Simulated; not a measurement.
Crystal: YHSe.

```
CELL_PARAMETERS angstrom
3.84093 0.00000 0.00000
-1.92047 3.32634 0.00000
0.00000 0.00000 3.91555
ATOMIC_POSITIONS crystal
Y 0.00000 0.00000 0.00000
Se 0.66667 0.33333 0.50000
H 0.33333 0.66667 0.00000
```

The cell comes from a database or a generator and needn't be the stable form of this composition.

Base run:

| Quantity | Value |
| --- | --- |
| Program | unnamed code |
| Functional | r2SCAN0 |
| Potentials or basis | built-in PAW |
| Cutoff | 500 eV (not typed: the program's choice for these potentials) |
| k mesh | 5 × 5 × 4 |
| Occupations | fermi-dirac, width 0.05 eV |
| Spin | no spin polarisation |

Its results: band gap on the k mesh 3.29 eV, indirect (least direct gap 3.70 eV); pressure -0.6 GPa.

Problem. After a change of settings the same cell gave: band gap on the k mesh 1.40 eV, indirect (least direct gap 1.79 eV); pressure -3.3 GPa. Which change was it?
A. functional from r2SCAN0 to PBEsol; cutoff from 500 eV (not typed: the program's choice for these potentials) to 420 eV (not typed: the program's choice for these potentials)
B. functional from r2SCAN0 to LDA; cutoff from 500 eV (not typed: the program's choice for these potentials) to 420 eV (not typed: the program's choice for these potentials)
C. functional from r2SCAN0 to HSE06; cutoff from 500 eV (not typed: the program's choice for these potentials) to 420 eV (not typed: the program's choice for these potentials)
D. functional from r2SCAN0 to r2SCAN

Solution. A.

r2SCAN0 gives the wider gap, since exact exchange removes part of the self-interaction.

Caveats: the PAW data sets come from PBE, with cores solved anew for the run's functional, which leaves a small shift of forces and pressure; the thresholds are loose for stress (some runs).

Run times: 6 timed runs behind this (inputs of 3 atoms) needed 3.9 s to 3.5 min of wall time each (median 88 s), on 2 threads of Arm Neoverse V1. For example: PBEsol band structure, 3.9 s; LDA band structure, 5.8 s; r2SCAN band structure, 8 s; HSE06 band structure, 2.9 min; r2SCAN0 band structure, 3.5 min. The times give a sense of scale, and aren't a controlled comparison. The hosts were shared with other jobs. The program was a development build.
